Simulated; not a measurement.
K3Sb with Ge replacing Sb: a ladder of calculations

Cell of run 1: a supercell of K3Sb (space group P6_3/mmc) built from a structure deposited in the COD, with all atoms left at the host's positions.

```cif
data_K18GeSb5
_symmetry_space_group_name_H-M 'P-62m'
_symmetry_Int_Tables_number 189
_cell_length_a 10.4356
_cell_length_b 10.4356
_cell_length_c 10.6930
_cell_angle_alpha 90.000
_cell_angle_beta 90.000
_cell_angle_gamma 120.000
loop_
_atom_site_label
_atom_site_type_symbol
_atom_site_symmetry_multiplicity
_atom_site_Wyckoff_symbol
_atom_site_fract_x
_atom_site_fract_y
_atom_site_fract_z
K1 K 3 f 0.6667 0.6667 0.0000
K4 K 3 g 0.6667 0.6667 0.5000
K7 K 2 e 0.0000 0.0000 0.3330
K8 K 4 h 0.3333 0.6667 0.3330
K10 K 6 i 0.0000 0.6667 0.8330
Ge Ge 1 a 0.0000 0.0000 0.0000
Sb20 Sb 2 c 0.3333 0.6667 0.0000
Sb22 Sb 3 g 0.0000 0.6667 0.5000
```

One atom of each set is listed.

Relaxed positions (PBE, cell held):

K1 (0.6733, 0.6733, 0.0000)
K4 (0.6712, 0.6712, 0.5000)
K7 (0.0000, 0.0000, 0.3244)
K8 (0.3333, 0.6667, 0.3308)
K10 (0.0000, 0.6665, 0.8323)
Ge (0.0000, 0.0000, 0.0000)
Sb20 (0.3333, 0.6667, 0.0000)
Sb22 (0.0000, 0.6620, 0.5000)

All runs are DFT with the program (plane waves and PAW, scalar-relativistic unless spin–orbit coupling is named, Γ-centred meshes, Fermi–Dirac smearing where given) in this cell, at cell charge -1.

Run 1: PBE, atoms at the host's positions; 420 eV, 2×2×2 k-points, smearing 0.01 eV.
Run 2: PBE, atoms relaxed; 420 eV, 2×2×2 k-points, smearing 0.01 eV.
Run 3: r2SCAN, at the relaxed atoms; 500 eV, 2×2×2 k-points, smearing 0.01 eV.

| run | Ge V_zz (η) | Sb20 V_zz (η) | Sb22 V_zz (η) |
| --- | --- | --- | --- |
| 1 | 0.46 (0.00) | 3.90 (0.00) | 1.82 (0.40) |
| 2 | ? | ? | ? |
| 3 | 1.59 (0.00) | 3.18 (0.00) | 1.83 (0.45) |

V_zz in 10²¹ V/m²; 3 of the 8 sets of like atoms are followed.

Question: Estimate the row of run 2.

Answer: Ge: 0.30 (0.00); Sb20: 2.68 (0.00); Sb22: 2.04 (0.41). It lies nearest to run 1, from whose tensors on these sites it differs by 1.22 at most (largest principal value of the difference, on Sb20). Taken one at a time, the functional (r2SCAN with its higher cutoff) moves the tensors on these sites by up to 1.30 (largest principal value of the change, on Ge), the positions of the atoms (as given or relaxed) by 1.22 (Sb20). Without a gap such differences can lie within the error of the k-mesh, so this order isn't firm. On Sb22 V_xx and V_yy change places between runs (or their axes turn by over 50°), so η hides a larger change.

The defect repeats with the cell of 24 atoms, so it feels its images: sites between two images don't show the values beside a lone defect, and zeros or small values of η there can come from the images' arrangement. Sb carries a gradient in the pure host already, so the values there aren't the defect's effect alone. A uniform background compensates the cell's charge. Without spin–orbit coupling (the program notes it for Sb) the gradients can shift by some per cent, and by up to a factor of two, as the program warns. With these PAW files V_zz is typically within 2 to 3 % of all-electron values, but misses above 10 % occur on Sb. The relaxation keeps the site symmetry -62m of the start, so the impurity can't leave its site; a distortion that would localise the partly filled state isn't explored. In run 1 the atoms aren't at the calculated equilibrium (largest force 0.17 eV/Å). In runs 1, 2, 3 the defect cell has no gap above 0.1 eV, so the values hang on the smearing and the k-mesh. The run isn't spin-polarised, and a state with spin may lie lower.

Time and hardware: 3 timed runs behind this (inputs of 24 atoms) took 64 s to 2.6 min of wall time each, on one thread of Arm Neoverse V2. Launch command: `dft run input.yaml --threads 1 --pin off --max-ram 3072MiB --backend cpu --events-out ev --progress --plain --runs-dir out`. The machines were shared, and the program was a development build.
